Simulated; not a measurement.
# W: relaxing cell and atoms and phonons

Aim: for W, 2 runs in a chain (relaxing cell and atoms and phonons).

Program: an electronic-structure code. Level of theory: DFT LDA, scalar-relativistic, plane waves, PAW. These are calculated values, not measurements.

**What was measured.**

Α-Tungsten is a body-centred cubic metal (Im-3m) whose partly filled 5d band binds it strongly, making it stiff and slow to expand on heating.

Synchrotron diffraction with Rietveld refinement gives a = 3.16047 ± 0.00006 Å for as-printed pure tungsten and 3.16162 ± 0.00004 Å for the tungsten matrix of an as-printed alloy with 0.5 ZrC, which has the larger microstrain [1]. Both lie 0.1–0.2 % below the usual room-temperature constant, far outside the fit errors. Thermal and zero-point expansion together make the room-temperature constant roughly 0.005 Å larger than a static one, so this offset matters in a comparison.

In a 20 nm film between HfO₂ layers on sapphire, the (110) spacing was 0.2252 nm at 1520 °C and 0.2239 nm after cooling to room temperature, with almost all the stress released [6]. Before that relaxation, the same kind of film expanded by 4 × 10⁻⁶ K⁻¹ up to 200 °C, which the source finds in good agreement with bulk tungsten [6]. Substrate curvature gives a mean of 5.1 × 10⁻⁶ K⁻¹ for a nanocrystalline film on silicon, in a study that finds expansion to depend on nanostructure [7]. The two coefficients also differ in direction, out of plane for the first and in plane for the second, and in temperature range.

Surface Brillouin spectroscopy on bulk polycrystalline tungsten, analysed as isotropic, gives E = 387 ± 17 GPa, G = 152.5 ± 4.5 GPa, K = 307 ± 16 GPa and a Poisson ratio of 0.288 ± 0.001, with K bounded above by the literature value [3]. An earlier static compression to 200 GPa, quoted in [2], also gives 307 GPa, with a pressure derivative of 4.53. Because of the bound, the match in K is weak confirmation. A sputtered layer squeezed between diamond micro-anvils reached a = 2.6659 ± 0.0015 Å, from which two equations of state give 423–516 GPa [2]. That point therefore cannot test an equation of state independently.

Hard X-ray photoemission at 5.93 keV on an argon-sputtered polycrystalline foil places the core levels, each to ± 0.05 eV, at 31.3 and 33.5 eV (4f₇/₂, 4f₅/₂), 36.9 and 47.6 eV (5p₃/₂, 5p₁/₂), 75.2 eV (5s), 243.4 and 255.9 eV (4d₅/₂, 4d₃/₂), 1806.3 and 1868.4 eV (3d₅/₂, 3d₃/₂), 2277.5 and 2571.3 eV (3p₃/₂, 3p₁/₂) and 2817.3 eV (3s) [4]. Soft X-ray positions differ by up to 0.3 eV, and the 3p and 3s lines are more than 10 eV wide [4]. An earlier Au Mα measurement, quoted in [4], put 3d₅/₂ at 1807.6 eV. These energies include relaxation around the core hole; semi-local Kohn–Sham eigenvalues lie shallower.

With the metal's L₃ edge set at 10206 eV, the 2p₃/₂ → 5d resonance of a metal disc peaks at 10208 eV, and an emission feature near −35 eV relative to the Fermi energy is assigned to the 4f orbitals alongside a calculated density of states [5]. The photoemission 4f energies are the sharper reference.

Sources

[1] "Alloying Effects on the Microstructure and Properties of Laser Additively Manufactured Tungsten Materials" (2023, arXiv:2311.02034)
[2] "Rapid Growth of Nanocrystalline Diamond on Single Crystal Diamond for Studies on Materials under Extreme Conditions" (2018, doi:10.1038/s41598-018-19915-9)
[3] "Amorphous, ultra-nano- and nano-crystalline tungsten-based coatings grown by Pulsed Laser Deposition: mechanical characterization by Surface Brillouin Spectroscopy" (2017, arXiv:1710.07581)
[4] "Lifetime effects and satellites in the photoelectron spectrum of tungsten metal" (2021, arXiv:2109.04761)
[5] "Comparative study of the around-Fermi electronic structure of 5d metals and metal-oxides by means of high-resolution X-ray emission and absorption spectroscopies" (2020, doi:10.1107/S1600577520003690)
[6] "Structural degradation of tungsten sandwiched in hafnia layers determined by in-situ XRD up to 1520 °C" (2021, doi:10.1038/s41598-021-82821-0)
[7] "Coefficient of thermal expansion of nanostructured tungsten based coatings assessed by thermally induced substrate curvature method" (2017, arXiv:1710.08183)

The values used for the comparison:

A printed reference work, monograph, original work of 1987 reports, for a powder of W at 297.95 K: lattice constant a 3.16519 ± 0.000027 Å.

The results are compared with them further down.

### 1 The starting structure

It takes space group Im-3m (No. 229, cubic). The conventional cell has a = 3.170 Å, b = 3.170 Å, c = 3.170 Å, α = 90.00°, β = 90.00°, γ = 90.00°. W (site symmetry m-3m) has 8 W at 2.75 Å as nearest neighbours.

As a file:

```cif
data_structure
_symmetry_space_group_name_H-M 'P 1'
_symmetry_Int_Tables_number 1
_cell_length_a 2.7453
_cell_length_b 2.7453
_cell_length_c 2.7453
_cell_angle_alpha 109.471
_cell_angle_beta 109.471
_cell_angle_gamma 109.471
_cell_volume 15.93
loop_
_atom_site_label
_atom_site_type_symbol
_atom_site_fract_x
_atom_site_fract_y
_atom_site_fract_z
_atom_site_occupancy
W1 W 0.00000 0.00000 0.00000 1
```

### 2 Relaxing cell and atoms: W, no spin

File input.yaml:

```yaml
crystal:
  lattice:
    - [-1.585, 1.585, 1.585]
    - [1.585, -1.585, 1.585]
    - [1.585, 1.585, -1.585]
  atoms:
    - { symbol: W, position: [0.0, 0.0, 0.0] }
scf:
  occupations: { method: gaussian, width: 0.1 }
output:
  forces: true
  stress: true
  eigenvalues: true
  write_density: true
  write_potential: true
  elf: true
  volumetric_format: npy
hamiltonian:
  xc: lda
relax:
  f_tol: 0.003
  max_steps: 60
  cell: { stress_tol: 0.02 }
kpoints:
  mp_grid: { grid: [24, 24, 24] }
```

Command:

```
$ dft run input.yaml --threads 8 --pin off --max-ram 24576MiB --backend cpu --events-out ev --progress --plain --runs-dir out
```

Standard output:

```text
Warning: RAYON_NUM_THREADS=8 ignored (pool sized by the plan → 8); use --threads N
Engine: dft, x86_64-unknown-linux-gnu
Pseudopotentials: kind: paw
Pseudopotential: W, paw, valence charge 14, recommended cutoff 420 eV (normal), W.paw
Functional definition: SPW92
  exchange = slater_x
  correlation = pw_c
Crystal: 1 atoms, lattice volume = 15.928 Å³
Basis set: ecut = 420 eV, 321 PW (Γ)
Bands: 11, of which v1, the nominal top of the filled ones, is band 7 counted from 1 (6 counted from 0)
Symmetry: 48 space group operations
Space group: Im-3m (ITA 229), of the structure as read, at distance tolerance 2.5e-5 Å
k-points: 413 of 13824
Non-local potential: W, projectors of the file, l = 0: 3, l = 1: 2, l = 2: 2, l = 3: 1
PAW form: soft (Blöchl's): semilocal exchange-correlation on the pseudo side does not see the compensation charge
PAW frozen core: W, regenerated for the run's functional, and the local potential with it (the file was generated under x = pbe(κ = 0.804, μ = 0.2195149727645171), c = pbe(β = 0.06672455060314922))
PAW one-centre angular grid: W, 590 points (default); XC on 64 Gauss nodes
Initial density: superposition of atomic densities (neutral atoms: chi_scale 0, normalization atom), corrected by the library's trained network
Initial wavefunctions: pseudopotential atomic-orbital guess
Functional: x = slater, c = lda
SCF iter   1: F=—  HF=-10129.832763 eV  |F-HF|=—  |Δ(HF+E_count)|=         —  Δρ=4.96e-3  dr2=2.72e-3  ethr=1.77e-3  ⟨swp⟩=5.0  Hψ=23896  notcnv=0
preconditioner: auto → none  [metal: Δε(μ)=0.024 eV  Ē_g=8.963 eV  σ=0.100 eV  W_gap=0.14  n_scr=0 (ndim 8)  ℏωp=22.8 eV  f_vac=0.000  D(μ)=0.40/eV (n_scr^D=0)]
SCF iter   2: F=—  HF=-10129.831618 eV  |F-HF|=—  |Δ(HF+E_count)|=   1.14e-3  Δρ=2.11e-3  dr2=2.58e-4  ethr=1.94e-5  ⟨swp⟩=1.7  Hψ=8647  notcnv=0
SCF iter   3: F=—  HF=-10129.831629 eV  |F-HF|=—  |Δ(HF+E_count)|=   1.06e-5  Δρ=5.61e-4  dr2=1.26e-5  ethr=1.84e-6  ⟨swp⟩=1.7  Hψ=5221  notcnv=0
SCF iter   4: F=—  HF=-10129.831632 eV  |F-HF|=—  |Δ(HF+E_count)|=   2.82e-6  Δρ=2.93e-5  dr2=9.08e-8  ethr=8.99e-8  ⟨swp⟩=1.2  Hψ=4738  notcnv=0
iter 5 did not close the SCF: its close was put off for the readings that it lacked (scf_convergence_deferred on its scf_iter line)
SCF iter   5: F=-10129.831632 eV  HF=-10129.831632 eV  |F-HF|=3.01e-9  |Δ(HF+E_count)|=   3.56e-8  Δρ=5.11e-6  dr2=3.56e-9  ethr=6.49e-10  ⟨swp⟩=2.0  Hψ=7225  notcnv=0
SCF iter   6: F=-10129.831632 eV  HF=-10129.831632 eV  |F-HF|=1.46e-11  |Δ(HF+E_count)|=   1.63e-9  Δρ=4.82e-7  dr2=2.49e-11  ethr=2.54e-11  ⟨swp⟩=5.2  Hψ=22969  notcnv=0
SCF 1 converged in 6 iterations: F = -10129.831632 eV  dr2 = 2.49e-11
relax step   1: F+E_penalty+E_count = -10129.83163155 eV  Δ(F+E_penalty+E_count) = +0.000e0 eV  max|allowed force component| = 0.000e0 eV/Å  Δτ_max = 0.0000 Å  P = -10.393 GPa  Ω = 15.928 Å³  (6 SCF iters, dr2 threshold 1.00e-7 eV, accepted)
Crystal: 1 atoms, lattice volume = 14.016 Å³
Basis set: ecut = 420 eV, 249 PW (Γ)
Initial density: handed on by an earlier stage of this run
Initial wavefunctions: those handed on with the density
iter 1 solved again at ethr=5.15e-6 eV; its pass at ethr=3.10e-3 eV (dr2=7.21e-4 eV) is discarded
SCF iter   1: F=—  HF=-10129.694566 eV  |F-HF|=—  |Δ(HF+E_count)|=         —  Δρ=4.36e-3  dr2=7.15e-4  ethr=5.15e-6  ⟨swp⟩=1.6  Hψ=35451  notcnv=0
preconditioner: auto → none  [metal: Δε(μ)=0.012 eV  Ē_g=10.235 eV  σ=0.100 eV  W_gap=0.07  n_scr=0 (ndim 8)  ℏωp=24.3 eV  f_vac=0.000  D(μ)=0.30/eV (n_scr^D=0)]
SCF iter   2: F=—  HF=-10129.694881 eV  |F-HF|=—  |Δ(HF+E_count)|=   3.16e-4  Δρ=2.03e-3  dr2=1.09e-4  ethr=5.11e-6  ⟨swp⟩=2.8  Hψ=7186  notcnv=0
SCF iter   3: F=—  HF=-10129.695057 eV  |F-HF|=—  |Δ(HF+E_count)|=   1.75e-4  Δρ=2.94e-4  dr2=3.04e-6  ethr=7.82e-7  ⟨swp⟩=2.0  Hψ=4956  notcnv=0
SCF iter   4: F=—  HF=-10129.695062 eV  |F-HF|=—  |Δ(HF+E_count)|=   5.24e-6  Δρ=2.14e-5  dr2=1.59e-8  ethr=7.14e-10  ⟨swp⟩=6.6  Hψ=27885  notcnv=0
SCF iter   5: F=-10129.695062 eV  HF=-10129.695062 eV  |F-HF|=7.28e-11  |Δ(HF+E_count)|=   1.10e-8  Δρ=9.73e-7  dr2=1.05e-10  ethr=1.14e-10  ⟨swp⟩=5.4  Hψ=21987  notcnv=0
SCF 2 converged in 5 iterations: F = -10129.695062 eV  dr2 = 1.05e-10
relax step   2: F+E_penalty+E_count = -10129.69506213 eV  Δ(F+E_penalty+E_count) = +1.366e-1 eV  max|allowed force component| = 0.000e0 eV/Å  Δτ_max = 0.0000 Å  P = +38.676 GPa  Ω = 14.016 Å³  energy of the carried Pulay correction = +4.891e-4 eV  (5 SCF iters, dr2 threshold 1.00e-7 eV, rejected (line search))
Crystal: 1 atoms, lattice volume = 15.480 Å³
iter 1 solved again at ethr=4.10e-6 eV; its pass at ethr=3.10e-3 eV (dr2=5.74e-4 eV) is discarded
SCF iter   1: F=—  HF=-10129.848484 eV  |F-HF|=—  |Δ(HF+E_count)|=         —  Δρ=3.42e-3  dr2=5.46e-4  ethr=4.10e-6  ⟨swp⟩=1.5  Hψ=34828  notcnv=0
preconditioner: auto → none  [metal: Δε(μ)=0.014 eV  Ē_g=9.255 eV  σ=0.100 eV  W_gap=0.08  n_scr=0 (ndim 8)  ℏωp=23.1 eV  f_vac=0.000  D(μ)=0.39/eV (n_scr^D=0)]
SCF iter   2: F=—  HF=-10129.848658 eV  |F-HF|=—  |Δ(HF+E_count)|=   1.74e-4  Δρ=1.58e-3  dr2=7.66e-5  ethr=3.90e-6  ⟨swp⟩=2.0  Hψ=7197  notcnv=0
SCF iter   3: F=—  HF=-10129.848772 eV  |F-HF|=—  |Δ(HF+E_count)|=   1.14e-4  Δρ=2.77e-4  dr2=3.10e-6  ethr=5.47e-7  ⟨swp⟩=2.0  Hψ=4956  notcnv=0
SCF iter   4: F=—  HF=-10129.848777 eV  |F-HF|=—  |Δ(HF+E_count)|=   4.54e-6  Δρ=1.64e-5  dr2=1.02e-8  ethr=2.22e-8  ⟨swp⟩=2.8  Hψ=7060  notcnv=0
SCF iter   5: F=—  HF=-10129.848776 eV  |F-HF|=—  |Δ(HF+E_count)|=   4.75e-7  Δρ=6.46e-7  dr2=6.49e-11  ethr=7.25e-11  ⟨swp⟩=2.6  Hψ=6980  notcnv=0
SCF iter   6: F=-10129.848776 eV  HF=-10129.848776 eV  |F-HF|=0.00e0  |Δ(HF+E_count)|=  4.73e-11  Δρ=3.91e-8  dr2=1.43e-13  ethr=1.00e-12  ⟨swp⟩=6.0  Hψ=18007  notcnv=0
SCF 3 converged in 6 iterations: F = -10129.848776 eV  dr2 = 1.43e-13
relax step   3: F+E_penalty+E_count = -10129.84877623 eV  Δ(F+E_penalty+E_count) = -1.714e-2 eV  max|allowed force component| = 0.000e0 eV/Å  Δτ_max = 0.0000 Å  P = -1.597 GPa  Ω = 15.480 Å³  energy of the carried Pulay correction = +1.090e-4 eV  (6 SCF iters, accepted)
Crystal: 1 atoms, lattice volume = 15.402 Å³
iter 1 solved again at ethr=3.20e-8 eV; its pass at ethr=3.10e-3 eV (dr2=4.48e-6 eV) is discarded
SCF iter   1: F=—  HF=-10129.849166 eV  |F-HF|=—  |Δ(HF+E_count)|=         —  Δρ=1.72e-4  dr2=1.26e-6  ethr=3.20e-8  ⟨swp⟩=2.3  Hψ=30354  notcnv=0
preconditioner: auto → none  [metal: Δε(μ)=0.010 eV  Ē_g=9.300 eV  σ=0.100 eV  W_gap=0.06  n_scr=0 (ndim 8)  ℏωp=23.2 eV  f_vac=0.000  D(μ)=0.38/eV (n_scr^D=0)]
SCF iter   2: F=—  HF=-10129.849167 eV  |F-HF|=—  |Δ(HF+E_count)|=   4.23e-7  Δρ=8.07e-5  dr2=2.08e-7  ethr=9.04e-9  ⟨swp⟩=2.9  Hψ=7173  notcnv=0
SCF iter   3: F=-10129.849167 eV  HF=-10129.849167 eV  |F-HF|=3.15e-9  |Δ(HF+E_count)|=   2.54e-7  Δρ=1.23e-5  dr2=6.64e-9  ethr=7.14e-10  ⟨swp⟩=8.1  Hψ=27306  notcnv=0
SCF 4 converged in 3 iterations: F = -10129.849167 eV  dr2 = 6.64e-9
relax step   4: F+E_penalty+E_count = -10129.84916680 eV  Δ(F+E_penalty+E_count) = -3.906e-4 eV  max|allowed force component| = 0.000e0 eV/Å  Δτ_max = 0.0000 Å  P = +0.089 GPa  Ω = 15.402 Å³  energy of the carried Pulay correction = +1.285e-4 eV  (3 SCF iters, dr2 threshold 1.00e-7 eV, accepted)
Crystal: 1 atoms, lattice volume = 15.406 Å³
iter 1 solved again at ethr=3.17e-11 eV; its pass at ethr=3.10e-3 eV (dr2=4.44e-9 eV) is discarded
SCF iter   1: F=—  HF=-10129.849167 eV  |F-HF|=—  |Δ(HF+E_count)|=         —  Δρ=3.83e-6  dr2=6.94e-10  ethr=3.17e-11  ⟨swp⟩=3.2  Hψ=32531  notcnv=0
preconditioner: auto → none  [metal: Δε(μ)=0.011 eV  Ē_g=9.297 eV  σ=0.100 eV  W_gap=0.06  n_scr=0 (ndim 8)  ℏωp=23.2 eV  f_vac=0.000  D(μ)=0.38/eV (n_scr^D=0)]
SCF iter   2: F=-10129.849167 eV  HF=-10129.849167 eV  |F-HF|=4.18e-11  |Δ(HF+E_count)|=  1.82e-11  Δρ=1.74e-6  dr2=9.87e-11  ethr=4.95e-12  ⟨swp⟩=6.1  Hψ=18055  notcnv=0
SCF 5 converged in 2 iterations: F = -10129.849167 eV  dr2 = 9.87e-11
relax step   5: F+E_penalty+E_count = -10129.84916692 eV  Δ(F+E_penalty+E_count) = -1.220e-7 eV  max|allowed force component| = 0.000e0 eV/Å  Δτ_max = 0.0000 Å  P = -0.001 GPa  Ω = 15.406 Å³  energy of the carried Pulay correction = +1.275e-4 eV  (2 SCF iters, dr2 threshold 2.00e-8 eV, accepted)
Initial wavefunctions: pseudopotential atomic-orbital guess (no wavefunctions were taken with the density)
iter 1 solved again at ethr=5.34e-8 eV; its pass at ethr=3.10e-3 eV (dr2=7.47e-6 eV) is discarded
SCF iter   1: F=—  HF=-10129.849042 eV  |F-HF|=—  |Δ(HF+E_count)|=         —  Δρ=5.72e-5  dr2=6.83e-8  ethr=5.34e-8  ⟨swp⟩=3.0  Hψ=36874  notcnv=0
preconditioner: auto → none  [metal: Δε(μ)=0.010 eV  Ē_g=9.297 eV  σ=0.100 eV  W_gap=0.06  n_scr=0 (ndim 8)  ℏωp=23.2 eV  f_vac=0.000  D(μ)=0.38/eV (n_scr^D=0)]
SCF iter   2: F=—  HF=-10129.849041 eV  |F-HF|=—  |Δ(HF+E_count)|=   6.86e-7  Δρ=2.76e-5  dr2=1.47e-8  ethr=4.88e-10  ⟨swp⟩=2.1  Hψ=6584  notcnv=0
SCF iter   3: F=—  HF=-10129.849041 eV  |F-HF|=—  |Δ(HF+E_count)|=   1.56e-9  Δρ=1.48e-6  dr2=9.59e-11  ethr=1.05e-10  ⟨swp⟩=1.7  Hψ=5604  notcnv=0
SCF iter   4: F=—  HF=-10129.849041 eV  |F-HF|=—  |Δ(HF+E_count)|=    0.00e0  Δρ=2.77e-7  dr2=2.80e-12  ethr=1.00e-12  ⟨swp⟩=2.6  Hψ=7310  notcnv=0
SCF iter   5: F=-10129.849041 eV  HF=-10129.849041 eV  |F-HF|=5.46e-12  |Δ(HF+E_count)|=  1.82e-12  Δρ=3.45e-8  dr2=4.22e-14  ethr=1.00e-12  ⟨swp⟩=5.0  Hψ=15487  notcnv=0
SCF 6 converged in 5 iterations: F = -10129.849041 eV  dr2 = 4.22e-14
relax step   6: F+E_penalty+E_count = -10129.84904147 eV  Δ(F+E_penalty+E_count) = +1.255e-4 eV  max|allowed force component| = 0.000e0 eV/Å  Δτ_max = 0.0000 Å  P = -0.002 GPa  Ω = 15.406 Å³  stress off target by 2.12e-3 GPa  SCF on the basis re-selected at this cell (its energy is not comparable with the rows above)  (5 SCF iters)
basis re-selected at this cell: Δ(F+E_penalty+E_count) = +1.255e-4 eV, ΔP = -0.002 GPa vs the last step (what re-selecting the basis moved, of the pressure what is left beyond the Pulay correction that the steps carried, after the strain that the cell walked since its last selection, with what the two solves' SCF thresholds leave and, on support functions, any second-order correction that the steps lacked; it is no measure of the basis error at this ecutwfc). This SCF's stress stands 2.12e-3 GPa from its target on what of the cell is left free (relax.cell.stress_tol is 2.00e-2 GPa) and its largest allowed force component is 0.00e0 eV/Å (relax.f_tol is 3.00e-3 eV/Å): within both
SCF converged after 5 iterations
Free energy (F): -10129.849041 eV
Harris-Foulkes:  -10129.849041 eV  (|F-HF|=5.46e-12)
Internal energy: -10129.847119 eV  (E = F + TS)
E sigma→0 (E₀):  -10129.848080 eV
Entropy (-TS):   -0.001922 eV (-1.922 meV/atom)
Fermi energy:    23.070417 eV
--- Per-component energies (eV) ---
  E_band       = -76.157344
  E_kinetic    = 452.081551
  E_local      = -585.504485  (includes V_loc(G=0)·N_el)
  E_nonlocal   = 6.357571
  E_hartree    = 210.457071
  E_xc         = -265.663979
  E_vxc        = -239.732972  (∫ρ·V_xc dr)
  E_paw        = -8309.734055  (= ΣΔE_a)
  E_vpaw       = -130.273082  (= ΣTr[D̂ρ^β])
  E_aug_tail   = -0.000070  (compensation charges beyond the density's cutoff)
  E_ewald      = -1638.123877
  E_core_change = 0.283153  (= ΣΔE_core)
  E_smearing   = -0.001922  (= −TS)
  E_closure    = -0.000000  (closes the sum)
  Σ components = -10129.849041   (vs F -10129.849041, Δ=0.00e0)
--- Forces (eV/Å), atoms counted from 1 ---
  atom   1  W      0.00000000    -0.00000000     0.00000000
  max |Σ_I F_I| component: 1.07e-31 eV/Å
--- Stress (GPa, compression-positive) ---
       -0.002117      -0.000000       0.000000
       -0.000000      -0.002117       0.000000
       -0.000000      -0.000000      -0.002117
  P = ⅓ Tr σ = -0.0021 GPa (-0.021 kbar)
--- Band table (eV; the first three rows and the last of 413) ---
  k-point 0: bands = ["-51.0677", "-14.6025", "-14.6025", "-14.6025", "13.2554", "21.6861", "21.6861", "21.6861", "25.2470", "25.2470", "37.6753"]
  k-point 1: bands = ["-51.0651", "-14.6290", "-14.6107", "-14.6026", "13.3435", "21.6325", "21.6759", "21.7711", "25.1574", "25.2476", "37.7516"]
  k-point 2: bands = ["-51.0574", "-14.7060", "-14.6346", "-14.6031", "13.6020", "21.4792", "21.6355", "22.0245", "24.9350", "25.2521", "37.9617"]
  k-point 412: bands = ["-50.7999", "-15.5948", "-15.5948", "-15.5948", "16.9262", "16.9262", "28.3450", "28.3450", "28.3450", "31.5566", "31.5566"]
--- Relaxed structure (5 steps of the walk, 4 accepted, 1 SCFs on fresh bases) ---
  F+E_penalty+E_count = -10129.84904147 eV   max|allowed force component| = 0.000e0 eV/Å   (the final SCF, on the basis selected at the relaxed cell)
  cell:  # Å, volume = 15.4061 Å³
    - [-1.5675126518822404, 1.5675126518822404, 1.5675126518822404]
    - [1.5675126518822404, -1.5675126518822404, 1.5675126518822404]
    - [1.5675126518822404, 1.5675126518822404, -1.5675126518822404]
  atoms:
    - { symbol: W, position: [0.0, 0.0, 0.0] }
```

It took 4.1 s on 8 threads of AMD EPYC 7R13 (Zen 3), shared host; peak memory 0.45 GiB.

The steps of the relaxation:

| step | energy from step 1 (eV/cell) | largest force component (eV/Å) | pressure (GPa) | volume (Å³) |
| --- | --- | --- | --- | --- |
| 1 | 0.0000 | 0.0000 | -10.39 | 15.93 |
| 2 | 0.1366 | 0.0000 | 38.68 | 14.02 |
| 3 | -0.0171 | 0.0000 | -1.60 | 15.48 |
| 4 | -0.0175 | 0.0000 | 0.09 | 15.40 |
| 5 | -0.0175 | 0.0000 | 0.00 | 15.41 |
| 6 | -0.0174 | 0.0000 | 0.00 | 15.41 |

Step 1 is the start. Step 6 repeats the geometry before it on a plane-wave basis chosen anew for that cell, so its energy need not be comparable with the rows above. Step 2 was tried and not accepted.

Lengths and angles in the start's conventional setting:

|  | before | after | change |
| --- | --- | --- | --- |
| a (Å) | 3.170 | 3.135 | -1.1 % |
| b (Å) | 3.170 | 3.135 | -1.1 % |
| c (Å) | 3.170 | 3.135 | -1.1 % |
| volume (Å³/atom) | 15.93 | 15.41 | -3.3 % |
| shortest distance (Å) | 2.745 | 2.715 | -1.1 % |
| space group (0.01 Å) | Im-3m | Im-3m | same |

Forces and stress were held to the start's 48 operations: a distortion of lower symmetry was not tested.

The maps below are laid out on this run's own conventional cell (a, b, c = 3.135, 3.135, 3.135 Å).

Density in a lattice plane of the grid's cell (edges 3.14 and 3.14 Å, at 0.000 of the third edge), which holds W.

Ten even steps from '0' (0.27 e/Å³) to '9' (5.29 e/Å³):
```
899975210000000001257999
999864210000000001246899
887643100000000000134678
655421000000000000012455
222110000000000000001122
110000000000000000000001
000000000000000000000000
000000000000000000000000
000000000000000000000000
000000000000000000000000
000000000000000000000000
000000000000000000000000
000000000000000000000000
110000000000000000000001
222110000000000000001122
655421000000000000012455
887643100000000000134678
999864210000000001246899
899975210000000001257999
679975210000000001257997
```
Columns run along the first of these edges and rows up along the second, over one cell in 24 and 20 even steps from the bottom left corner. Atoms in the plane (fractional): W at (0.00, 0.00).

ELF in the same plane.

Ten even steps from ' ' (0.00) to '@' (0.69):
```
..--++%%@@%%**--::::--==++==--::::--**%%@@%%++--
++**%%@@@@%%++--::--==++**++==--::--++%%@@@@%%**
%%@@@@@@%%##==------++******++------==##%%@@@@@@
@@@@%%%%##++==----==++**##**++==------++##%%%%@@
******++==----====++**######**++====----==++****
------------==++++******##******++++==----------
::::::----==++++******************++++==----::::
------====++**************************++====----
====++++****##********++++++********##****++++==
++++++****######****++++++++++****######****++++
====++++****##********++++++********##****++++==
------====++**************************++====----
::::::----==++++******************++++==----::::
------------==++++******##******++++==----------
******++==----====++**######**++====----==++****
@@@@%%%%##++------==++**##**++==----==++##%%%%@@
%%@@@@@@%%##==------++******++------==##%%@@@@@@
++**%%@@@@%%++--::--==++**++==--::--++%%@@@@%%**
..--++%%@@%%**--::::--==++==--::::--**%%@@%%++--
  ..--##@@%%**--::::--==++==--::::--**%%@@##--..
```
Columns run along the first of these edges and rows up along the second, over one cell in 24 and 20 even steps from the bottom left corner. Atoms in the plane (fractional): W at (0.00, 0.00).

Both are smooth fields of the valence electrons: close to the nuclei they are not physical.

The highest ELF values outside the cores: 0.51 between the atoms, 1.8 Å from W.

[end of part 1 of 2]
